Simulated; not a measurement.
Structure: NaSnN (from a published structure), at its r2SCAN minimum. The symmetry is P6_3mc (No. 186, hexagonal); conventional cell a = 3.331 Å, c = 10.881 Å, 17.43 Å³ an atom. Na is surrounded by 3 N at 2.49 Å; Sn is surrounded by 3 N at 2.20 Å; N is surrounded by 3 Sn at 2.20 Å and 3 Na at 2.49 Å.

```yaml
crystal:
  lattice:
    - [3.33143, 0.00000, 0.00000]
    - [-1.66571, 2.88510, 0.00000]
    - [0.00000, 0.00000, 10.88116]
  atoms:
    - { symbol: Na, position: [0.33333, 0.66667, 0.24445] }
    - { symbol: Na, position: [0.66667, 0.33333, 0.74445] }
    - { symbol: Sn, position: [0.00000, 0.00000, 0.00113] }
    - { symbol: Sn, position: [0.00000, 0.00000, 0.50113] }
    - { symbol: N, position: [0.66667, 0.33333, 0.09906] }
    - { symbol: N, position: [0.33333, 0.66667, 0.59906] }
```

The questions ask for values computed with an electronic-structure code on this geometry. Non-magnetic calculation; the starting structure is a published one, and the numbers are computed.

Given (12×12×2 mesh): With r2SCAN the valence top lies at K–Γ (0.53 of the way from K) and the conduction bottom at Γ, 1.47 eV higher; the smallest vertical gap, at Γ, is 1.74 eV.

Problem. Estimate the gap with LDA on 12×12×2.

Solution. The LDA gap is indirect, 1.01 eV (K–Γ (0.53 of the way from K) to Γ), below the direct gap of 1.34 eV at Γ. The gap differs by -0.46 eV from r2SCAN's.

Problem. What does PBE+SOC give for the gap (12×12×2 mesh)?

Solution. With PBE+SOC the valence top lies at K–Γ (0.53 of the way from K) and the conduction bottom at Γ, 1.03 eV higher; the smallest vertical gap, at Γ, is 1.35 eV. Spin-orbit coupling itself accounts for -0.02 eV. The gap differs by -0.44 eV from r2SCAN's.

Problem. What does G0W0@PBE with 312 empty bands, a screening cutoff of 120 eV and a 6×6×2 mesh give?

Solution. 1.57 eV (PBE's gap over the path plus the quasiparticle shift read on the mesh). Over the mesh points the PBE gap of 1.05 eV becomes a quasiparticle gap of 1.57 eV (K–Γ (0.50 of the way from K) to Γ), a change of +0.52 eV. Renormalisation factors Z lie between 0.70 and 0.77. The G0W0 figures hold for the stated bands, cutoff and mesh and aren't extrapolated.

Problem. How strongly does the crystal screen a field with clamped ions (PBE)?

Solution. The electronic dielectric tensor ε∞ is 9.21 along x and y, 6.27 along z. Born charges, averaged over directions: Na +1.12, Sn +1.80, N -2.93 e.

Problem. What do these levels agree on?

Solution. Set against the finite-basis gap of 1.57 eV from G0W0@PBE (312 empty bands, 120 eV, 6×6×2), the closest functional is DDH-PBE0, which differs by +0.09 eV. The others: r2SCAN -0.10, HSE06 +0.15, PBE -0.52, LDA -0.56, PBE0 +0.79, r2SCAN0 +1.10 eV. The yardstick's own error is a tenth of an eV or more. r2SCAN covers 63 % of the step from PBE to HSE06. Spin-orbit coupling moves the least or the direct gap by up to 0.02 eV, so it can be left out where a tenth of an eV counts. All these functionals give a gap of the same kind, indirect.

Only the levels marked +SOC include spin-orbit coupling.

Where an edge lies off the special points, it is a point of the mesh or the k point where a search put PBE's edge or least direct gap, reused for the other functionals, whose own edges may lie a little apart.

The meshes of the hybrids are coarse, so their gaps aren't converged to the digits shown.

Timing: 6 of the runs behind this (inputs of 6 atoms) took 7.8 s to 2 min of wall time each (median 33 s), on 2 threads (processor not recorded). For example: LDA single point, 7.8 s; PBE band structure, 13 s; r2SCAN single point, 16 s; PBE relaxation, 50 s; r2SCAN relaxation, 78 s. Launch command: `dft run input.yaml --threads 2 --pin off --max-ram 29491MiB --backend cpu --events-out ev --progress --plain --runs-dir out`. This isn't a like-for-like benchmark. The program was a development build.
